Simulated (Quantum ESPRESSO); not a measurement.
A calculation with Quantum ESPRESSO 7.5 of ZrS (ASE script, structure from a POSCAR):

File run.py:

```python
import numpy as np
from ase.calculators.espresso import Espresso, EspressoProfile
from ase.io import read

atoms = read('POSCAR')

input_data = {
    'control': {'calculation': 'scf', 'prefix': 'pwscf', 'outdir': './tmp', 'tprnfor': True, 'tstress': True, 'disk_io': 'nowf'},
    'system': {'ecutwfc': 55.0, 'ecutrho': 440.0, 'nbnd': 15, 'occupations': 'smearing', 'smearing': 'fd', 'degauss': 0.00367493},
    'electrons': {'conv_thr': 4e-10, 'electron_maxstep': 120, 'mixing_beta': 0.5},
}
pseudopotentials = {'Zr': 'Zr_pbe_v1.uspp.F.UPF', 'S': 's_pbe_v1.4.uspp.F.UPF'}
profile = EspressoProfile(command='pw.x', pseudo_dir='pseudo')
atoms.calc = Espresso(profile=profile, input_data=input_data, pseudopotentials=pseudopotentials, kpts=(9, 9, 9), koffset=(0, 0, 0))

print(f'energy {atoms.get_potential_energy():.8f} eV')
print('forces (eV/A)')
print(np.round(atoms.get_forces(), 6))
print('stress (eV/A^3, Voigt)')
print(np.round(atoms.get_stress(), 8))
print(f'Fermi level {atoms.calc.get_fermi_level():.4f} eV')
```

File POSCAR:

```
ZrS
1.0
    0.0000000000      2.6250000000      2.6250000000
    2.6250000000      0.0000000000      2.6250000000
    2.6250000000      2.6250000000      0.0000000000
Zr S
1 1
Direct
    0.0000000000      0.0000000000      0.0000000000
    0.5000000000      0.5000000000      0.5000000000
```

Potentials or basis: SSSP 1.3 efficiency PBE.

Command:

```bash
$ OMP_NUM_THREADS=1 python run.py
```

Write the same calculation in another form: native input, structure typed inline.

As run:

Contents of pw.in:

```
&CONTROL
  calculation = 'scf'
  prefix = 'pwscf'
  outdir = './tmp'
  pseudo_dir = './pseudo'
  tprnfor = .true.
  tstress = .true.
  disk_io = 'nowf'
/
&SYSTEM
  ibrav = 0
  nat = 2
  ntyp = 2
  ecutwfc = 55
  ecutrho = 440
  nbnd = 15
  occupations = 'smearing'
  smearing = 'fd'
  degauss = 0.00367493
/
&ELECTRONS
  conv_thr = 4d-10
  electron_maxstep = 120
  mixing_beta = 0.5
/
ATOMIC_SPECIES
Zr    91.2240 Zr_pbe_v1.uspp.F.UPF
S     32.0600 s_pbe_v1.4.uspp.F.UPF
CELL_PARAMETERS angstrom
   0.0000000000    2.6250000000    2.6250000000
   2.6250000000    0.0000000000    2.6250000000
   2.6250000000    2.6250000000    0.0000000000
ATOMIC_POSITIONS crystal
Zr     0.0000000000    0.0000000000    0.0000000000
S      0.5000000000    0.5000000000    0.5000000000
K_POINTS automatic
9 9 9 0 0 0
```

Potentials or basis: SSSP 1.3 efficiency PBE.

The run is started by

```sh
$ OMP_NUM_THREADS=1 pw.x -in pw.in > pw.out
```

Both were run:

|  | ASE script, structure from a POSCAR | native input, structure typed inline |
| --- | --- | --- |
| Pressure | -1.8 GPa | -1.8 GPa |
| Band gap on the k mesh | none (metal or under the smearing width) | none (metal or under the smearing width) |

Keys that steer only the numerical path or the files written may differ.

Run times: of two timed runs behind this (PBE single point; inputs of 2 atoms), the shorter needed 23 s of wall time and the longer 24 s, on one thread of Arm Neoverse V1. The hosts were shared, so the times are rough.
